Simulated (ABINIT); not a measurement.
# AgBr (Fm-3m) in ABINIT: notebook

Aim: see how the results for AgBr move with the level of theory and the settings. Levels: LDA, r2SCAN. Tasks: single point.

All numbers are computed with ABINIT 10.8.3 (patched build); they aren't measurements. Logs are shortened: lines on timing, memory, paths and dates and some standing lists are left out, and cuts for length are marked. The log counts tension as positive stress, the text compression.

**1. The structure**

It takes space group Fm-3m (No. 225, cubic). The conventional cell has a = 5.740 Å, b = 5.740 Å, c = 5.740 Å, α = 90.00°, β = 90.00°, γ = 90.00°. Ag (site symmetry m-3m) has 6 Br at 2.87 Å as nearest neighbours. Around Br (site symmetry m-3m) lie 6 Ag at 2.87 Å.

**2. Single point, LDA**

Input file run.abi:

```
# Pseudopotentials
pp_dirpath "./"
pseudos "Ag.LDA_PW-JTH.xml, Br.LDA_PW-JTH.xml"

# Structure
acell 3*1.0
rprim
     0.0000000000     5.4237974366     5.4237974366
     5.4237974366     0.0000000000     5.4237974366
     5.4237974366     5.4237974366     0.0000000000
ntypat 2
znucl 47 35
natom 2
typat 1 2
xred
     0.0000000000     0.0000000000     0.0000000000
     0.5000000000     0.5000000000     0.5000000000

# Plane-wave basis
ecut 17.0
pawecutdg 34.0

# k points
kptopt 1
ngkpt 6 6 6
nshiftk 1
shiftk 0.0 0.0 0.0

# Exchange and correlation
ixc 7

# Bands and occupations
nband 13
occopt 3
tsmear 0.05 eV

# SCF cycle
nstep 100
tolvrs 1.0e-9

# Output
iomode 3
prtwf 0
prtden 0
prteig 0
prtebands 0
enunit 1
```

Potentials or basis: JTH PAW LDA v2.0.

Launch:

```sh
$ abinit run.abi > log 2>&1
```

run.abo:

```text
.Version 10.8.3 of ABINIT
 Symmetries : space group Fm -3 m (#225); Bravais cF (face-center cubic)
================================================================================
 Values of the parameters that define the memory need of the present run
     intxc =       0    ionmov =       0      iscf =      17    lmnmax =      18
     lnmax =       6     mgfft =      30  mpssoang =       3    mqgrid =    3001
     natom =       2  nloc_mem =       2    nspden =       1   nspinor =       1
    nsppol =       1      nsym =      48    n1xccc =       1    ntypat =       2
    occopt =       3   xclevel =       1
       mpw =        1079          nfft =       27000          nkpt =          16
 PAW method is used; the additional fine FFT grid is defined by:
   mgfftf=        45    nfftf =     91125
================================================================================
================================================================================

--------------------------------------------------------------------------------
------------- Echo of variables that govern the present computation ------------
--------------------------------------------------------------------------------
 -outvars: echo values of preprocessed input variables --------
            acell      1.0000000000E+00  1.0000000000E+00  1.0000000000E+00 Bohr
              amu      1.07868200E+02  7.99040000E+01
             ecut      1.70000000E+01 Hartree
           enunit           1
              ixc           7
         kptrlatt        6    0    0      0    6    0      0    0    6
          kptrlen      4.60224474E+01
            natom           2
            nband          13
            ngfft          30      30      30
          ngfftdg          45      45      45
             nkpt          16
            nstep         100
             nsym          48
           ntypat           2
           occopt           3
        pawecutdg      3.40000000E+01 Hartree
           prtden           0
        prtebands           0
           prteig           0
            prtwf           0
            rprim      0.0000000000E+00  5.4237974366E+00  5.4237974366E+00
                       5.4237974366E+00  0.0000000000E+00  5.4237974366E+00
                       5.4237974366E+00  5.4237974366E+00  0.0000000000E+00
          spgroup         225
           tolvrs      1.00000000E-09
           tsmear      1.83746611E-03 Hartree
            typat      1  2
           useylm           1
           xangst      0.0000000000E+00  0.0000000000E+00  0.0000000000E+00
                       2.8701499981E+00  2.8701499981E+00  2.8701499981E+00
            xcart      0.0000000000E+00  0.0000000000E+00  0.0000000000E+00
                       5.4237974366E+00  5.4237974366E+00  5.4237974366E+00
             xred      0.0000000000E+00  0.0000000000E+00  0.0000000000E+00
                       5.0000000000E-01  5.0000000000E-01  5.0000000000E-01
            znucl       47.00000   35.00000

================================================================================

 chkinp: Checking input parameters for consistency.

================================================================================
== DATASET  1 ==================================================================

--- !DatasetInfo
iteration_state: {dtset: 1, }
dimensions: {natom: 2, nkpt: 16, mband: 13, nsppol: 1, nspinor: 1, nspden: 1, mpw: 1079, }
cutoff_energies: {ecut:  17.0, pawecutdg:  34.0, }
electrons: {nelect:   1.80000000E+01, charge:   0.00000000E+00, occopt:   3.00000000E+00, tsmear:   1.83746611E-03, }
meta: {optdriver: 0, ionmov: 0, optcell: 0, iscf: 17, paral_kgb: 0, }
...

 Exchange-correlation functional for the present dataset will be:
  LDA: Perdew-Wang 92 LSD fit to Ceperley-Alder data - ixc=7
  J.P.Perdew and Y.Wang, PRB 45, 13244 (1992)

 Real(R)+Recip(G) space primitive vectors, cartesian coordinates (Bohr,Bohr^-1):
 R(1)=  0.0000000  5.4237974  5.4237974  G(1)= -0.0921863  0.0921863  0.0921863
 R(2)=  5.4237974  0.0000000  5.4237974  G(2)=  0.0921863 -0.0921863  0.0921863
 R(3)=  5.4237974  5.4237974  0.0000000  G(3)=  0.0921863  0.0921863 -0.0921863
 Unit cell volume ucvol=  3.1910998E+02 bohr^3
 Angles (23,13,12)=  6.00000000E+01  6.00000000E+01  6.00000000E+01 degrees

 Coarse grid specifications (used for wave-functions):

 getcut: wavevector=  0.0000  0.0000  0.0000  ngfft=  30  30  30
         ecut(hartree)=     17.000   => boxcut(ratio)=   2.10958

 Fine grid specifications (used for densities):

 getcut: wavevector=  0.0000  0.0000  0.0000  ngfft=  45  45  45
         ecut(hartree)=     34.000   => boxcut(ratio)=   2.18539

--- Pseudopotential description ------------------------------------------------
- pspini: atom type   1  psp file is ./Ag.LDA_PW-JTH.xml
 Pseudopotential format is: paw10
 basis_size (lnmax)=  6 (lmn_size= 18), orbitals=   0   0   1   1   2   2
 Spheres core radius: rc_sph= 2.51516130
 Shapefunction is BESSEL type: shapef(r,l)=aa(1,l)*jl(q(1,l)*r)+aa(2,l)*jl(q(2,l)*r)
 Radius for shape functions =  2.20290272
 Compensation charge density is not taken into account in XC energy/potential

- pspini: atom type   2  psp file is ./Br.LDA_PW-JTH.xml
 Pseudopotential format is: paw10
 basis_size (lnmax)=  4 (lmn_size=  8), orbitals=   0   0   1   1
 Spheres core radius: rc_sph= 2.20918964
 Shapefunction is BESSEL type: shapef(r,l)=aa(1,l)*jl(q(1,l)*r)+aa(2,l)*jl(q(2,l)*r)
 Radius for shape functions =  2.00422552
 Compensation charge density is not taken into account in XC energy/potential

   1.24639177E+03                                ecore*ucvol(ha*bohr**3)
--------------------------------------------------------------------------------

================================================================================

--- !BeginCycle
iteration_state: {dtset: 1, }
solver: {iscf: 17, nstep: 100, nline: 4, wfoptalg: 10, }
tolerances: {tolvrs: 1.00E-09, }
...

     iter   Etot(hartree)      deltaE(h)  residm     nres2
 ETOT  1  -52.038447470559    -5.204E+01 4.523E-02 7.940E-01
 ETOT  2  -52.062210439927    -2.376E-02 2.970E-04 2.721E-01
 ETOT  3  -52.061442879131     7.676E-04 7.241E-05 3.091E-02
 ETOT  4  -52.061345078266     9.780E-05 3.963E-06 9.457E-04
 ETOT  5  -52.061343572274     1.506E-06 1.118E-06 5.884E-05
 ETOT  6  -52.061343413898     1.584E-07 5.505E-08 4.940E-06
 ETOT  7  -52.061343397880     1.602E-08 1.205E-08 9.722E-08
 ETOT  8  -52.061343398276    -3.953E-10 8.300E-10 2.057E-08
 ETOT  9  -52.061343398209     6.668E-11 2.132E-10 9.957E-10

 At SCF step    9       nres2   =  9.96E-10 < tolvrs=  1.00E-09 =>converged.

 Cartesian components of stress tensor (hartree/bohr^3)
  sigma(1 1)=  1.43213270E-04  sigma(3 2)=  0.00000000E+00
  sigma(2 2)=  1.43213270E-04  sigma(3 1)=  0.00000000E+00
  sigma(3 3)=  1.43213270E-04  sigma(2 1)=  0.00000000E+00

--- !ResultsGS
iteration_state: {dtset: 1, }
comment   : Summary of ground state results
lattice_vectors:
- [  0.0000000,   5.4237974,   5.4237974, ]
- [  5.4237974,   0.0000000,   5.4237974, ]
- [  5.4237974,   5.4237974,   0.0000000, ]
lattice_lengths: [   7.67041,    7.67041,    7.67041, ]
lattice_angles: [ 60.000,  60.000,  60.000, ] # degrees, (23, 13, 12)
lattice_volume:   3.1910998E+02
convergence: {deltae:  6.668E-11, res2:  9.957E-10, residm:  2.132E-10, diffor: null, }
etotal    :  -5.20613434E+01
entropy   :   0.00000000E+00
fermie    :   2.88379864E-02
cartesian_stress_tensor: # hartree/bohr^3
- [  1.43213270E-04,   0.00000000E+00,   0.00000000E+00, ]
- [  0.00000000E+00,   1.43213270E-04,   0.00000000E+00, ]
- [  0.00000000E+00,   0.00000000E+00,   1.43213270E-04, ]
pressure_GPa:  -4.2135E+00
xred      :
- [  0.0000E+00,   0.0000E+00,   0.0000E+00, Ag]
- [  5.0000E-01,   5.0000E-01,   5.0000E-01, Br]
cartesian_forces: # hartree/bohr
- [ -0.00000000E+00,  -0.00000000E+00,  -0.00000000E+00, ]
- [ -0.00000000E+00,  -0.00000000E+00,  -0.00000000E+00, ]
force_length_stats: {min:   0.00000000E+00, max:   0.00000000E+00, mean:   0.00000000E+00, }
...

 Integrated electronic density in atomic spheres:
 ------------------------------------------------
 Atom  Sphere_radius  Integrated_density
    1        2.51516          9.65876998
    2        2.20919          4.88286381

================================================================================

 ----iterations are completed or convergence reached----

 Mean square residual over all n,k,spin=   48.549E-13; max=  21.321E-11
 reduced coordinates (array xred) for    2 atoms
       0.000000000000      0.000000000000      0.000000000000
       0.500000000000      0.500000000000      0.500000000000
 rms dE/dt=  0.0000E+00; max dE/dt=  0.0000E+00; dE/dt below (all hartree)
    1       0.000000000000      0.000000000000      0.000000000000
    2       0.000000000000      0.000000000000      0.000000000000

 cartesian coordinates (angstrom) at end:
    1      0.00000000000000     0.00000000000000     0.00000000000000
    2      2.87014999805569     2.87014999805569     2.87014999805569

 cartesian forces (hartree/bohr) at end:
    1     -0.00000000000000    -0.00000000000000    -0.00000000000000
    2     -0.00000000000000    -0.00000000000000    -0.00000000000000
 frms,max,avg= 0.0000000E+00 0.0000000E+00   0.000E+00  0.000E+00  0.000E+00 h/b

 cartesian forces (eV/Angstrom) at end:
    1     -0.00000000000000    -0.00000000000000    -0.00000000000000
    2     -0.00000000000000    -0.00000000000000    -0.00000000000000
 frms,max,avg= 0.0000000E+00 0.0000000E+00   0.000E+00  0.000E+00  0.000E+00 e/A
 length scales=  1.000000000000  1.000000000000  1.000000000000 bohr
              =  0.529177210544  0.529177210544  0.529177210544 angstroms
 Fermi (or HOMO) energy (eV) =   0.78472   Average Vxc (eV)= -10.49093
 Eigenvalues (   eV  ) for nkpt=  16  k points:
 kpt#   1, nband= 13, wtk=  0.00463, kpt=  0.0000  0.0000  0.0000 (reduced coord)
 -14.60857   -2.32740   -2.32740   -2.32546   -2.32546   -2.32546   -1.39353   -1.39353
  -1.39353    0.90363   10.40906   10.40906   10.40906
 prteigrs : prtvol=0 or 1, do not print more k-points.

--- !EnergyTerms
iteration_state     : {dtset: 1, }
comment             : Components of total free energy in Hartree
kinetic             :  1.50531048160263E+01
hartree             :  1.06461053973914E+01
xc                  : -1.81723970531334E+01
Ewald energy        : -4.36615410115523E+01
psp_core            :  3.90583769582805E+00
local_psp           : -2.75730179689115E+01
PAW spherical_terms :  7.74057834532804E+00
internal            : -5.20613297790235E+01
'-kT*entropy'       : -1.45415521782418E-05
total_energy        : -5.20613443205757E+01
total_energy_eV     : -1.41666134879219E+03
...

--- !EnergyTermsDC
iteration_state     : {dtset: 1, }
comment             : '"Double-counting" decomposition of free energy'
band_energy         : -2.36358054951469E+00
Ewald energy        : -4.36615410115523E+01
psp_core            :  3.90583769582805E+00
xc_dc               : -2.05222300133676E+01
PAW spherical_terms :  1.05801850219498E+01
internal            : -5.20613288566568E+01
'-kT*entropy'       : -1.45415521782418E-05
total_energy_dc     : -5.20613433982090E+01
total_energy_dc_eV  : -1.41666132369332E+03
...

--- !EnergyTermsWithPAWCore
iteration_state     : {dtset: 1, }
comment             : 'Components of total free energy, including PAW core contributions'
Total energy        : -7.91448273814767E+03
Total energy DC     : -7.91448273722530E+03
Total energy (eV)   : -2.15364046724886E+05
Total energy DC (eV): -2.15364046699787E+05
...

 Cartesian components of stress tensor (hartree/bohr^3)
  sigma(1 1)=  1.43213270E-04  sigma(3 2)=  0.00000000E+00
  sigma(2 2)=  1.43213270E-04  sigma(3 1)=  0.00000000E+00
  sigma(3 3)=  1.43213270E-04  sigma(2 1)=  0.00000000E+00

-Cartesian components of stress tensor (GPa)         [Pressure= -4.2135E+00 GPa]
- sigma(1 1)=  4.21347987E+00  sigma(3 2)=  0.00000000E+00
- sigma(2 2)=  4.21347987E+00  sigma(3 1)=  0.00000000E+00
- sigma(3 3)=  4.21347987E+00  sigma(2 1)=  0.00000000E+00

== END DATASET(S) ==============================================================
================================================================================

 -outvars: echo values of variables after computation  --------
            acell      1.0000000000E+00  1.0000000000E+00  1.0000000000E+00 Bohr
           etotal     -5.2061343398E+01
            fcart     -0.0000000000E+00 -0.0000000000E+00 -0.0000000000E+00
                      -0.0000000000E+00 -0.0000000000E+00 -0.0000000000E+00
            rprim      0.0000000000E+00  5.4237974366E+00  5.4237974366E+00
                       5.4237974366E+00  0.0000000000E+00  5.4237974366E+00
                       5.4237974366E+00  5.4237974366E+00  0.0000000000E+00
           strten      1.4321327003E-04  1.4321327003E-04  1.4321327003E-04
                       0.0000000000E+00  0.0000000000E+00  0.0000000000E+00
           xangst      0.0000000000E+00  0.0000000000E+00  0.0000000000E+00
                       2.8701499981E+00  2.8701499981E+00  2.8701499981E+00
             xred      0.0000000000E+00  0.0000000000E+00  0.0000000000E+00
                       5.0000000000E-01  5.0000000000E-01  5.0000000000E-01
 Calculation completed.
```

Wall time 5.3 s (1 thread of Arm Neoverse V2, shared host); peak memory 0.09 GiB.

Results:

```
Free energy                                           : -1416.6613 eV
Pressure                                              : -4.2 GPa
Band gap on the k mesh                                : 0.37 eV, indirect (least direct gap 2.30 eV)
Valence electrons inside the program's atomic spheres : Ag 9.66; Br 4.88
```

A k mesh can miss the band edges. LDA gaps usually lie below the measured ones, often by a third to a half.

(Part 1 of 2 ends here.)
